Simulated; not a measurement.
## H4C: clamped-ion strain scan

The calculation used an electronic-structure code, DFT PBE+D3(BJ), scalar-relativistic, plane waves, PAW. The runs took a 420 eV cutoff, a Γ-centred 6×6×6 mesh and Gaussian smearing (0.05 eV). No spin polarisation. Energies are free energies at this smearing, counted from the undisturbed cell; pressure is positive in compression.

Zero of the scan (as given, not relaxed at this level; it stands at 0.5 GPa, and it needn't be the usual structure):

```
H C
1.0
    -2.47892    2.47892    2.47892
     2.47892   -2.47892    2.47892
     2.47892    2.47892   -2.47892
H C
4 1
Direct
  0.00000 0.00000 0.74631
  0.74631 0.00000 0.00000
  0.00000 0.74631 0.00000
  0.25369 0.25369 0.25369
  0.00000 0.00000 0.00000
```

The cell is strained by ε times the Voigt pattern (0, 1, 0, 0, 0, 0) (xx, yy, zz, yz, xz, xy; engineering shear) with fractional coordinates fixed.

```
      ε  ΔE (meV/atom)
-0.0600           12.0
-0.0450            7.2
-0.0300            3.5
-0.0150            1.2
 0.0000            0.0
 0.0150            0.0
 0.0300            1.2
 0.0450            3.6
 0.0525            5.2
 0.0600            7.1
```

(1) Predict the gap on the mesh (eV) at each point.

Answers

(1)
```tsv
ε	gap on the mesh (eV)
-0.0600	7.60
-0.0450	7.63
-0.0300	7.65
-0.0150	7.68
0.0000	7.70
0.0150	7.62
0.0300	7.54
0.0450	7.46
0.0525	7.42
0.0600	7.38
```

Time and hardware: 10 of the runs behind this (PBE+D3(BJ) single point; inputs of 5 atoms) took 1 to 1.8 s of wall time each (median 1.6 s), on one thread (processor not recorded). Launch command: `dft run input.yaml --threads 1 --pin off --max-ram 1228MiB --backend cpu --events-out ev --progress --plain --runs-dir out`. The program was a development build.
